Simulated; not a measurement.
# NaCrO2 (R-3m): relaxation of cell and atoms with PBE+D4

Aim: the relaxation of cell and atoms of NaCrO2 with PBE+D4.

All numbers are computed with an electronic-structure code; they aren't measurements. Logs are shortened: lines on timing, memory, paths and dates and some standing lists are left out, and cuts for length are marked.

## (1) Starting point

It takes space group R-3m (No. 166, trigonal). Conventional cell: a = 2.991 Å, b = 2.991 Å, c = 15.762 Å, α = 90.00°, β = 90.00°, γ = 120.00°. Cr (site symmetry -3m) has 6 O at 2.02 Å as nearest neighbours. Around Na (site symmetry -3m) lie 6 O at 2.34 Å. O (site symmetry 3m) is surrounded by 3 Cr at 2.02 Å.

The cell is a database's computed one.

## (2) Relaxation of cell and atoms, PBE+D4, collinear spin, ferromagnetic start

input.yaml reads:

```yaml
crystal:
  lattice:
    - [1.4954021916, 0.8633708579, 5.2541103959]
    - [-1.4954021916, 0.8633708579, 5.2541103959]
    - [0.0, -1.7267417157, 5.2541103959]
  atoms:
    - { symbol: Cr, position: [0.0, 0.0, 0.0], spin: 3.0 }
    - { symbol: Na, position: [0.5, 0.5, 0.5] }
    - { symbol: O, position: [0.73280372, 0.73280372, 0.73280372] }
    - { symbol: O, position: [0.26719628, 0.26719628, 0.26719628] }
hamiltonian:
  xc: pbe
  pseudopotentials: { kind: paw }
  dispersion: d4
magnetization:
  spin_polarized: true
kpoints:
  mp_grid: { grid: [10, 10, 10] }
scf:
  occupations: { method: fermi_dirac, width: 0.05 }
output:
  forces: true
  stress: true
  eigenvalues: true
  write_density: true
  write_potential: true
  elf: true
  volumetric_format: npy
relax:
  f_tol: 0.01
  max_steps: 40
  cell: { stress_tol: 0.05 }
```

Potentials or basis: built-in PAW.

The run is started by

```
dft run input.yaml --threads 2 --pin off --max-ram 5632MiB --backend cpu --events-out ev --progress --plain --runs-dir out
```

The program printed:

```text
Warning: RAYON_NUM_THREADS=2 ignored (pool sized by the plan → 2); use --threads N
basis.fft_grid_basis auto: the FFT boxes are laid along the combinations [[1, -1, 0], [0, 1, 0], [0, -1, 1]] of the cell's own vectors, 2.991, 5.531 and 2.991 Å long. The dense box has 20×40×20 points. Along the cell's own vectors, as sized, it would have 40×40×40, 4.00 times as many. Of the 12 symmetry operations that the crystal satisfies within crystal.symmetry.tolerance (time reversal apart; of a slab, those that keep its plane) the dense box along the cell's own vectors carries 12, and the one as laid loses 8 of those. basis.fft_grid_basis: typed keeps the cell's own vectors: state it where this run's energies or levels are differenced outside the engine with another run's, or held beside a run that keeps those vectors. Those combinations have planes normal to reciprocal vector 3, as the cell's own vectors have. Each planar average written beside output.write_density, output.write_potential has a row for each plane of the box: 20. The volumetric files lie along those combinations, not along the cell's own vectors: a cube or XSF file states them, and fields.json those of NumPy files.
Engine: dft, aarch64-unknown-linux-gnu
Pseudopotentials: kind: paw
Pseudopotential: Cr, paw, valence charge 14, recommended cutoff 420 eV (normal), Cr.paw
Pseudopotential: Na, paw, valence charge 9, recommended cutoff 420 eV (normal), Na.paw
Pseudopotential: O, paw, valence charge 6, recommended cutoff 420 eV (normal), O.paw
Functional definition: PBE
  parameter kappa = 0.804
  parameter beta = 0.06672455060314922
  exchange = pbe_x(kappa = kappa, mu = beta*pi^2/3)
  correlation = pbe_c(beta = beta)
Crystal: 4 atoms, lattice volume = 40.701 Å³
Basis set: ecut = 420 eV, 791 PW (Γ), FFT grids on a1−a2, a2, −a2+a3, exchange–correlation on 40×80×40 points (8 copies of the dense FFT grid, shifted against one another)
Bands: 23, of which v1, the nominal top of the filled ones, is band 18 counted from 1 (17 counted from 0)
Symmetry: 12 space group operations
Space group: R-3m (ITA 166), of the structure as read, at distance tolerance 3.4e-5 Å
Magnetic group: BNS 166.97 (UNI 1327), of the structure as read, at distance tolerance 3.4e-5 Å
k-points: 116 of 1000
Non-local potential: Cr, projectors of the file, l = 0: 3, l = 1: 2, l = 2: 3, l = 3: 1
Non-local potential: Na, projectors of the file, l = 0: 3, l = 1: 2, l = 2: 1
Non-local potential: O, projectors of the file, l = 0: 2, l = 1: 2, l = 2: 1
PAW form: soft (Blöchl's): semilocal exchange-correlation on the pseudo side does not see the compensation charge
PAW one-centre angular grid: Cr, 590 points (default); XC on 64 Gauss nodes
PAW one-centre angular grid: Na, 110 points (default); XC on 64 Gauss nodes
PAW one-centre angular grid: O, 110 points (default); XC on 64 Gauss nodes
Initial density: superposition of atomic densities (chi_scale 0.1, normalization cell, long waves kept (reshape's long-wave potential 0.10 eV rms))
Starting moments: Σ|m| = 3 μB on 1 of 4 sites
Initial wavefunctions: pseudopotential atomic-orbital guess
Functional: x = pbe(κ = 0.804, μ = 0.2195149727645171), c = pbe(β = 0.06672455060314922)
SCF iter   1: F=—  HF=-6002.897675 eV  |F-HF|=—  |Δ(HF+E_count)|=         —  Δρ=5.19e-2 (↑5.19e-2 ↓4.43e-2)  dr2=1.88e0  dr2_m=3.34e-1  M=3.000 μB ∫|m|=3.024 μB  β_m=0.30  ethr=3.10e-3  ⟨swp⟩=5.0  Hψ=19723  notcnv=0
Mixer restart at iter 1: flushing history
preconditioner: auto → none  [insulator: Δε(μ)=0.594 eV  Ē_g=16.127 eV  σ=0.050 eV  W_gap=0.99  n_scr=16 (ndim 8)  ℏωp=29.1 eV  f_vac=0.000  D(μ)=0.00/eV (n_scr^D=0)  ε∞_Penn≈4.3]
SCF iter   2: F=—  HF=-6002.376862 eV  |F-HF|=—  |Δ(HF+E_count)|=   5.21e-1  Δρ=3.83e-2 (↑3.83e-2 ↓2.53e-2)  dr2=3.76e-1  dr2_m=2.14e-1  M=3.000 μB ∫|m|=3.036 μB  β_m=0.44  ethr=3.10e-3  ⟨swp⟩=2.1  Hψ=11153  notcnv=0  defer=165
SCF iter   3: F=—  HF=-6002.316760 eV  |F-HF|=—  |Δ(HF+E_count)|=   6.01e-2  Δρ=1.39e-2 (↑1.35e-2 ↓1.39e-2)  dr2=1.48e-1  dr2_m=3.22e-2  M=3.000 μB ∫|m|=3.035 μB  β_m=0.46  ethr=1.07e-3  ⟨swp⟩=2.0  Hψ=10806  notcnv=0  defer=165
SCF iter   4: F=—  HF=-6002.327772 eV  |F-HF|=—  |Δ(HF+E_count)|=         —  Δρ=8.48e-3 (↑8.48e-3 ↓5.45e-3)  dr2=3.23e-2  dr2_m=7.51e-3  M=3.000 μB ∫|m|=3.049 μB  β_m=0.46  ethr=4.24e-4  ⟨swp⟩=2.2  Hψ=8538  notcnv=0  defer=165
Mixer restart at iter 4: flushing history
SCF iter   5: F=—  HF=-6002.325081 eV  |F-HF|=—  |Δ(HF+E_count)|=   2.69e-3  Δρ=4.51e-3 (↑4.31e-3 ↓4.51e-3)  dr2=2.62e-2  dr2_m=1.24e-3  M=3.000 μB ∫|m|=3.042 μB  β_m=0.39  ethr=9.24e-5  ⟨swp⟩=2.2  Hψ=10794  notcnv=0  defer=173
SCF iter   6: F=—  HF=-6002.322529 eV  |F-HF|=—  |Δ(HF+E_count)|=   2.55e-3  Δρ=2.50e-3 (↑2.50e-3 ↓1.87e-3)  dr2=6.70e-4  dr2_m=1.36e-3  M=3.000 μB ∫|m|=3.045 μB  β_m=0.57  ethr=7.49e-5  ⟨swp⟩=2.1  Hψ=8369  notcnv=0  defer=181
SCF iter   7: F=—  HF=-6002.323267 eV  |F-HF|=—  |Δ(HF+E_count)|=   7.38e-4  Δρ=5.47e-4 (↑3.34e-4 ↓5.47e-4)  dr2=1.47e-4  dr2_m=2.50e-5  M=3.000 μB ∫|m|=3.042 μB  β_m=0.50  ethr=1.91e-6  ⟨swp⟩=2.0  Hψ=9903  notcnv=0  defer=181
[... 61 lines left out ...]
SCF iter   1: F=—  HF=-6002.326052 eV  |F-HF|=—  |Δ(HF+E_count)|=         —  Δρ=3.54e-6 (↑3.54e-6 ↓3.18e-6)  dr2=6.42e-9  dr2_m=1.60e-10  M=3.000 μB ∫|m|=3.045 μB  β_m=0.65  ethr=2.56e-8  ⟨swp⟩=3.0  Hψ=34467  notcnv=0
preconditioner: auto → none  [insulator: Δε(μ)=1.371 eV  Ē_g=15.345 eV  σ=0.050 eV  W_gap=1.00  n_scr=16 (ndim 8)  ℏωp=28.9 eV  f_vac=0.050  D(μ)=0.00/eV (n_scr^D=0)  ε∞_Penn≈4.6]
SCF iter   2: F=—  HF=-6002.326052 eV  |F-HF|=—  |Δ(HF+E_count)|=   4.30e-7  Δρ=1.86e-6 (↑1.86e-6 ↓1.15e-6)  dr2=2.67e-9  dr2_m=1.14e-10  M=3.000 μB ∫|m|=3.045 μB  β_m=0.39  ethr=1.83e-11  ⟨swp⟩=2.1  Hψ=9420  notcnv=0
SCF iter   3: F=—  HF=-6002.326052 eV  |F-HF|=—  |Δ(HF+E_count)|=  4.78e-10  Δρ=9.20e-7 (↑9.18e-7 ↓9.20e-7)  dr2=1.77e-10  dr2_m=7.50e-12  M=3.000 μB ∫|m|=3.045 μB  β_m=0.55  ethr=7.64e-12  ⟨swp⟩=2.0  Hψ=8932  notcnv=0
SCF iter   4: F=—  HF=-6002.326052 eV  |F-HF|=—  |Δ(HF+E_count)|=  4.92e-10  Δρ=2.11e-7 (↑2.11e-7 ↓1.81e-7)  dr2=3.39e-11  dr2_m=6.88e-13  M=3.000 μB ∫|m|=3.045 μB  β_m=0.48  ethr=1.00e-12  ⟨swp⟩=2.0  Hψ=6751  notcnv=0
SCF iter   5: F=—  HF=-6002.326052 eV  |F-HF|=—  |Δ(HF+E_count)|=  2.55e-11  Δρ=6.59e-8 (↑6.59e-8 ↓5.80e-8)  dr2=2.79e-12  dr2_m=1.73e-13  M=3.000 μB ∫|m|=3.045 μB  β_m=0.74  ethr=1.00e-12  ⟨swp⟩=1.0  Hψ=5336  notcnv=0
SCF iter   6: F=-6002.326052 eV  HF=-6002.326052 eV  |F-HF|=1.55e-11  |Δ(HF+E_count)|=  1.73e-11  Δρ=8.65e-8 (↑7.29e-8 ↓8.65e-8)  dr2=1.30e-11  dr2_m=6.94e-14  M=3.000 μB ∫|m|=3.045 μB  ethr=1.00e-12  ⟨swp⟩=3.5  Hψ=18414  notcnv=0
SCF 6 converged in 6 iterations: F = -6002.326052 eV  dr2 = 1.30e-11
relax step   6: F+E_penalty+E_count = -6002.32605197 eV  Δ(F+E_penalty+E_count) = -1.138e-4 eV  max|allowed force component| = 1.305e-4 eV/Å  Δτ_max = 0.0000 Å  P = +0.005 GPa  Ω = 41.219 Å³  stress off target by 7.96e-3 GPa  SCF on the basis re-selected at this cell (its energy is not comparable with the rows above)  (6 SCF iters)
basis re-selected at this cell: Δ(F+E_penalty+E_count) = -1.138e-4 eV, ΔP = +0.002 GPa vs the last step (what re-selecting the basis moved, of the pressure what is left beyond the Pulay correction that the steps carried, after the strain that the cell walked since its last selection, with what the two solves' SCF thresholds leave and, on support functions, any second-order correction that the steps lacked; it is no measure of the basis error at this ecutwfc). This SCF's stress stands 7.96e-3 GPa from its target on what of the cell is left free (relax.cell.stress_tol is 5.00e-2 GPa) and its largest allowed force component is 1.31e-4 eV/Å (relax.f_tol is 1.00e-2 eV/Å): within both
SCF converged after 6 iterations
Magnetization: 3.0000 μB (19.0000 up, 16.0000 down)
Absolute magnetization: 3.0467 μB (∫|ρ↑−ρ↓|, with the PAW one-centre terms)
Spin contamination: 0.0184 ħ² per cell (⟨S²⟩ above its minimum at these occupations)
Per-site moments (μB) at R_I (Å): [(2.4323596575132465, 0.8338150346999827), (0.00015786557668899385, 0.9731233842703567), (0.023190287522908852, 0.8338150346999836), (0.02319028752290864, 0.8338150346999827)]
Free energy (F): -6002.326052 eV
Harris-Foulkes:  -6002.326052 eV  (|F-HF|=1.55e-11)
Internal energy: -6002.326052 eV  (E = F + TS)
E sigma→0 (E₀):  -6002.326052 eV
Entropy (-TS):   -0.000000 eV (-0.000 meV/atom)
Fermi energy:    11.228555 eV
--- Per-component energies (eV) ---
  E_band       = -404.428945
  E_kinetic    = 813.774036
  E_local      = -3341.269584  (includes V_loc(G=0)·N_el)
  E_nonlocal   = 292.637977
  E_hartree    = 1299.000294
  E_xc         = -326.688153
  E_vxc        = -417.135957  (∫ρ·V_xc dr)
  E_paw        = -1775.243739  (= ΣΔE_a)
  E_vpaw       = -350.441302  (= ΣTr[D̂ρ^β])
  E_aug_tail   = 0.005211  (compensation charges beyond the density's cutoff)
  E_ewald      = -2963.871696
  E_disp       = -0.670398  (pairwise vdW)
  E_smearing   = -0.000000  (= −TS)
  E_closure    = 0.000000  (closes the sum)
  Σ components = -6002.326052   (vs F -6002.326052, Δ=0.00e0)
--- Forces (eV/Å), atoms counted from 1 ---
  atom   1  Cr    -0.00000000    -0.00000000     0.00000000
  atom   2  Na     0.00000000     0.00000000     0.00000000
  atom   3  O      0.00000000     0.00000000     0.00013055
  atom   4  O     -0.00000000    -0.00000000    -0.00013055
  max |Σ_I F_I| component: 9.25e-18 eV/Å
--- Stress (GPa, compression-positive) ---
        0.003160       0.000000      -0.000000
        0.000000       0.003160       0.000000
       -0.000000       0.000000       0.007958
  P = ⅓ Tr σ = 0.0048 GPa (0.048 kbar)
--- Band table (eV; the first three rows and the last of 232) ---
  k-point 0 ↑: bands = ["-62.3885", "-40.9516", "-33.7485", "-33.6671", "-33.6671", "-12.9319", "-12.7939", "-12.7939", "-9.0448", "-7.5289", "3.7887", "5.2929", "5.2929", "7.8015", "8.0936", "8.0936", "9.3119", "9.3119", "10.2852", "13.1730", "13.1730", "13.5880", "17.5091"]
  k-point 1 ↑: bands = ["-62.3868", "-40.9493", "-33.7456", "-33.6827", "-33.6706", "-12.9224", "-12.8212", "-12.7988", "-8.9389", "-7.5505", "3.9469", "5.1457", "5.3629", "7.4381", "7.8021", "7.9047", "9.4715", "9.5642", "10.3194", "12.9022", "13.1359", "14.0623", "17.9559"]
  k-point 2 ↑: bands = ["-62.3824", "-40.9434", "-33.7384", "-33.7232", "-33.6797", "-12.8994", "-12.8882", "-12.8116", "-8.6585", "-7.6027", "4.3472", "4.8989", "5.5366", "6.2684", "7.3320", "7.9593", "9.5684", "9.9132", "10.3837", "12.4655", "13.0766", "15.1754", "18.7714"]
  k-point 115 ↓: bands = ["-59.4117", "-40.9524", "-30.7754", "-30.7737", "-30.7737", "-12.9564", "-12.7944", "-12.7944", "-8.7200", "-7.6985", "5.0883", "5.8561", "5.8561", "6.6127", "8.0573", "8.0573", "12.4364", "12.4364", "13.1603", "14.5333", "14.5333", "15.6298", "17.0329"]
--- Relaxed structure (4 steps of the walk, 4 accepted, 2 SCFs on fresh bases) ---
  F+E_penalty+E_count = -6002.32605197 eV   max|allowed force component| = 1.305e-4 eV/Å   (the final SCF, on the basis selected at the relaxed cell)
  cell:  # Å, volume = 41.2188 Å³
    - [1.5012992166692907, 0.8667755068949355, 5.279227412778922]
    - [-1.5012992166692907, 0.8667755068949355, 5.279227412778922]
    - [-1.2844565118874382e-35, -1.7335510137396317, 5.27922741278717]
  atoms:
    - { symbol: Cr, position: [2.5794142364544604e-21, 2.579414236454471e-21, 2.5794142370145577e-21] }
    - { symbol: Na, position: [0.5000000000000001, 0.5000000000000001, 0.5000000000000001] }
    - { symbol: O, position: [0.7323066284498707, 0.7323066284498707, 0.7323066284498709] }
    - { symbol: O, position: [0.26769337155012946, 0.26769337155012946, 0.26769337155012946] }
```

Run time: 38 s. Hardware: 2 threads of Arm Neoverse V2, shared host; peak memory 0.47 GiB.

What came out:

```yaml
Free_energy: -6002.3261 eV
Relaxed_volume: 10.30 Å³/atom
Relaxed_cell: a = 5.557 Å, b = 5.557 Å, c = 5.557 Å, α = 31.35°, β = 31.35°, γ = 31.35°
Space_group_after_relaxing_to_0.05_Å: R-3m (No. 166)
Energy_gained_by_relaxing: 0.7 meV/atom
Ionic_steps: 6
Pressure_after_relaxing: 0.0 GPa
Band_gap_on_the_k_mesh: 1.37 eV, indirect (least direct gap 1.61 eV)
Net_moment: 3.00 μB per cell
Absolute_moment: 3.05 μB per cell
Site_moments: Cr +2.43; Na +0.00; O +0.02 μB
```

Step by step:
```
step  energy change (eV)  largest force (eV/Å)  volume (Å³)
   1              0.0000                0.0358        40.70
   2             -0.0010                0.0081        40.97
   3             -0.0006                0.0006        41.19
   4             -0.0027                0.0010        41.19
   5             -0.0026                0.0001        41.22
   6             -0.0027                0.0001        41.22
```

Final structure:
```xyz
4
Lattice="1.5013 0.8668 5.2792 -1.5013 0.8668 5.2792 0.0000 -1.7336 5.2792" Properties=species:S:1:pos:R:3 pbc="T T T"
Cr    0.0000    0.0000    0.0000
Na    0.0000    0.0000    7.9188
O     0.0000    0.0000   11.5980
O     0.0000    0.0000    4.2396
```

Caveat: the plane-wave basis is chosen anew once the cell has moved, so the energies of steps on either side of that aren't comparable; the pressure holds a Pulay correction of +0.6 GPa for the finite cutoff; a cell with one magnetic atom can't hold antiferromagnetic order, which such compounds often take.
